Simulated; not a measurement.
input.yaml for PbF₄

```yaml
crystal:
  lattice:
    - [-2.1235, 2.1235, 4.015]
    - [2.1235, -2.1235, 4.015]
    - [2.1235, 2.1235, -4.015]
  atoms:
    - { symbol: Pb, position: [0.0, 0.0, 0.0] }
    - { symbol: F, position: [0.245, 0.245, 0.0] }
    - { symbol: F, position: [0.755, 0.755, 0.0] }
    - { symbol: F, position: [0.5, 0.0, 0.5] }
    - { symbol: F, position: [0.0, 0.5, 0.5] }
basis:
  ecutwfc: 420
kpoints:
  mp_grid: { grid: [6, 6, 6] }
hamiltonian:
  xc: pbe
scf:
  occupations: { method: gaussian, width: 0.1 }
  eigensolver: { kind: davidson }
  max_iter: 90
output:
  forces: true
  stress: true
  eigenvalues: true
```

Command:

```bash
dft run input.yaml --threads 1 --pin off --max-ram 1331MiB --backend cpu --events-out ev --progress --plain --runs-dir out
```

Output, shortened (HF is the Harris–Foulkes energy, dr2 the density residual in eV):

```text
Pseudopotential: Pb, paw, valence charge 14, recommended cutoff 420 eV (normal)
Pseudopotential: F, paw, valence charge 7, recommended cutoff 420 eV (normal)
Crystal: 5 atoms, lattice volume = 72.419 Å³
Basis set: ecut = 420 eV, 1405 PW (Γ), exchange–correlation on 72×72×72 points (8 copies of the dense FFT grid, shifted against one another)
Bands: 26, of which v1, the nominal top of the filled ones, is band 21 counted from 1 (20 counted from 0)
Symmetry: 16 space group operations
Space group: I4/mmm (ITA 139), of the structure as read, at distance tolerance 4.2e-5 Å
k-points: 30 of 216
Initial density: superposition of atomic densities, corrected by the library's trained network
SCF iter   1: HF=-15137.777922 eV  Δρ=2.59e-3  dr2=1.12e-3
SCF iter   2: HF=-15137.778555 eV  Δρ=1.03e-3  dr2=2.58e-4
SCF iter   3: HF=-15137.778734 eV  Δρ=9.11e-4  dr2=3.28e-4
automatic band count: iteration 3 solves 25 bands in place of 26: the levels show a gap, and the empty bands left out lie too high to hold charge; the band table lists the bands solved (type scf.n_extra_bands for more)
SCF iter   4: HF=-15137.778696 eV  Δρ=8.77e-5  dr2=1.93e-6
SCF iter   5: HF=-15137.778720 eV  Δρ=2.99e-5  dr2=3.34e-7
SCF iter   6: F=-15137.778720 eV  HF=-15137.778720 eV  Δρ=9.33e-6  dr2=2.70e-8
SCF 1 converged in 6 iterations: F = -15137.778720 eV  dr2 = 2.70e-8
  Residual-converged pass: ⟨swp⟩=3.4  max |occ|·‖R‖ = 6.6e-6 eV (tolerance 6.7e-6 eV) dr2=2.88e-8  dr2_onsite=2.99e-9  max |Δocc| = 2.1e-59
SCF converged after 6 iterations
Free energy (F): -15137.778720 eV
E sigma→0 (E₀):  -15137.778720 eV
Fermi energy:    2.987729 eV
--- Forces (eV/Å), atoms counted from 1 ---
  atom   1  Pb    -0.00000000     0.00000000     0.00000000
  atom   2  F      0.00000000     0.00000000     0.54888583
  atom   3  F      0.00000000    -0.00000000    -0.54888583
  atom   4  F      0.00000000     0.00000000     0.00000000
  atom   5  F      0.00000000     0.00000000     0.00000000
--- Stress (GPa, compression-positive) ---
        7.826487      -0.000000      -0.000000
       -0.000000       7.826487       0.000000
       -0.000000      -0.000000       6.944304
  P = ⅓ Tr σ = 7.5324 GPa (75.324 kbar)
```

Settings here are deliberately varied, not converged.

Of two timed runs behind this (PBE single point; inputs of 5 atoms), the shorter took 7 s of wall time and the longer 16 s, on one thread (processor not recorded). The program was a development build.
